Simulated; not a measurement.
## BaIF: input and output

The input, for the program (plane waves, PAW):

```yaml
crystal:
  lattice:
    - [4.672192, 0.0, 0.0]
    - [0.0, 4.672192, 0.0]
    - [0.0, 0.0, 7.993122]
  atoms:
    - { symbol: Ba, position: [0.25, 0.25, 0.1704] }
    - { symbol: Ba, position: [0.75, 0.75, 0.8296] }
    - { symbol: I, position: [0.25, 0.25, 0.6522] }
    - { symbol: I, position: [0.75, 0.75, 0.3478] }
    - { symbol: F, position: [0.75, 0.25, 0.0] }
    - { symbol: F, position: [0.25, 0.75, 0.0] }
  symmetry: { tolerance: 0.0003 }
kpoints:
  mp_grid: { grid: [6, 6, 4], shift: [0, 0, 0] }
  band_path:
    path:
      - [0.0, 0.0, 0.0]
      - [0.0, 0.5, 0.0]
      - [0.5, 0.5, 0.0]
      - [0.0, 0.0, 0.0]
      - [0.0, 0.0, 0.5]
      - [0.0, 0.5, 0.5]
      - [0.5, 0.5, 0.5]
      - [0.0, 0.0, 0.5]
      - [0.0, 0.5, 0.0]
      - [0.0, 0.5, 0.5]
      - [0.5, 0.5, 0.0]
    npoints: 6
magnetization:
  spin_polarized: false
scf:
  occupations: { method: gaussian, width: 0.0112 }
  lower_state_search: "off"
  max_iter: 200
hamiltonian:
  pseudopotentials: { kind: paw }
  xc: pbe
basis:
  ecutwfc: 420
  fft_grid_basis: typed
output:
  forces: true
  stress: true
  eigenvalues: true
  bader: true
  populations: true
  elf: true
  write_potential: true
  volumetric_format: npy
  dos:
    e_range: [-12, 8]
    de: 0.05
    projected: { site_lists: { Ba: [Ba], F: [F], I: [I] } }
checkpoint:
  read: saved_state
```

The run starts from an earlier solution of this cell. 

Parts of the output:

```
Pseudopotentials: kind: paw
Pseudopotential: Ba, paw, valence charge 10, recommended cutoff 420 eV (normal), Ba.paw
Pseudopotential: I, paw, valence charge 17, recommended cutoff 420 eV (normal), I.paw
Pseudopotential: F, paw, valence charge 7, recommended cutoff 420 eV (normal), F.paw
Functional definition: PBE
  exchange = pbe_x(kappa = kappa, mu = beta*pi^2/3)
  correlation = pbe_c(beta = beta)
Crystal: 6 atoms, lattice volume = 174.485 Å³
Basis set: ecut = 420 eV, 3371 PW (Γ), exchange–correlation on 64×64×108 points (8 copies of the dense FFT grid, shifted against one another)
Bands: 41, of which v1, the nominal top of the filled ones, is band 34 counted from 1 (33 counted from 0)
Symmetry: 16 space group operations
Space group: P4/nmm (ITA 129), of the structure as read, at distance tolerance 1.7e-3 Å
k-points: 30 of 144
Initial density: read from a saved state, or passed on in memory by an earlier SCF of this step, an earlier step, the calling program or the single point that the run made first
Functional: x = pbe(κ = 0.804, μ = 0.2195), c = pbe(β = 0.0667)
SCF iter   1: F=—  Δρ=4.77e-4  dr2=3.75e-4
SCF iter   2: F=—  Δρ=2.42e-4  dr2=6.85e-5
SCF iter   3: F=—  Δρ=1.05e-4  dr2=2.51e-5
SCF iter   4: F=—  Δρ=2.16e-5  dr2=7.59e-7
SCF iter   5: F=-28553.4521 eV  Δρ=6.10e-6  dr2=7.23e-8
Free energy (F): -28553.4521 eV
Harris-Foulkes:  -28553.4521 eV  (|F-HF|=9.04e-8)
Internal energy: -28553.4521 eV  (E = F + TS)
E sigma→0 (E₀):  -28553.4521 eV
Fermi energy:    8.1622 eV
--- Forces (eV/Å), atoms counted from 1 ---
  atom   1  Ba     0.0000     0.0000    -0.0126
  atom   2  Ba     0.0000     0.0000     0.0126
  atom   3  I      0.0000     0.0000    -0.0472
  atom   4  I      0.0000     0.0000     0.0472
  atom   5  F      0.0000     0.0000     0.0000
  atom   6  F      0.0000     0.0000     0.0000
--- Stress (GPa, compression-positive) ---
        0.7050       0.0000       0.0000
        0.0000       0.7050       0.0000
        0.0000       0.0000       0.9450
  P = ⅓ Tr σ = 0.7850 GPa (7.850 kbar)
```

Origin: a database entry at a rescaled volume.

The run behind this (6 atoms in its input) took 63 s (wall time) on one thread (processor not recorded). The program was a development build.
